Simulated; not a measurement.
Crystal: BaLiF3.

```
Ba F Li
1.0
     3.98858    0.00000    0.00000
     0.00000    3.98858    0.00000
     0.00000    0.00000    3.98858
Ba F Li
1 3 1
Direct
  0.00000 0.00000 0.00000
  0.50000 0.00000 0.50000
  0.50000 0.50000 0.00000
  0.00000 0.50000 0.50000
  0.50000 0.50000 0.50000
```

The cell comes from a database or a generator and needn't be the stable form of this composition.

Base run:

* Program: an electronic-structure code
* Functional: HSE06
* Potentials or basis: built-in PAW
* Cutoff: 420 eV
* Density cutoff: 1680 eV
* k mesh: 6 × 6 × 6
* Occupations: fermi-dirac, width 0.05 eV
* Spin: no spin polarisation

Its results: band gap on the k mesh 8.74 eV, direct.

Q: The run is repeated on the same cell with these changes: functional from HSE06 to PBE0. What comes out?

A: Band gap on the k mesh 9.51 eV, direct.

Caveats: spin-orbit coupling is left out, which moves the levels of the heavy elements.

Not every run made on this cell is shown here.

Wall times with 5 atoms in the input: HSE06 band structure, 61 s; PBE0 band structure, 79 s. They ran on one NVIDIA H100 GPU, with 2 threads of AMD EPYC 7R13 (Zen 3). Each time covers all that its run computed. The hosts were shared, so the times are rough. The program was a development build.
